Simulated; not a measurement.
Take a crystal in which Rb has been replaced by Na on all its sites, with the cell rescaled by a rough guess (in some cases also distorted within its space group) and nothing relaxed:

```
Na H
1.0
     0.00000    2.52563    2.52563
     2.52563    0.00000    2.52563
     2.52563    2.52563    0.00000
Na H
1 1
Direct
  0.00000 0.00000 0.00000
  0.50000 0.50000 0.50000
```

The calculation used an electronic-structure code, DFT PBE, scalar-relativistic, plane waves, PAW.

Plane waves to 420 eV, a k mesh through Γ of 8×8×8 on the computed 2-atom cell and Gaussian smearing (0.02 eV); no spin polarisation.

Q: Will this cell want to expand or contract, and how hard?

A: The pressure is -2.4 GPa (positive in compression), so the cell would contract.

Q: Is it a metal on this mesh?

A: No: the gap is 3.55 eV, the least direct gap 4.33 eV.

Q: What is its energy against the elements in their standard states?

A: -0.179 eV/atom at this unrelaxed geometry, with the elements in the same functional.

Cost: 3 timed runs behind this needed 2.2 to 4.1 s of wall time each, on one thread (processor not recorded). Of these: PBE single point, 2.8 s. The program was a development build.
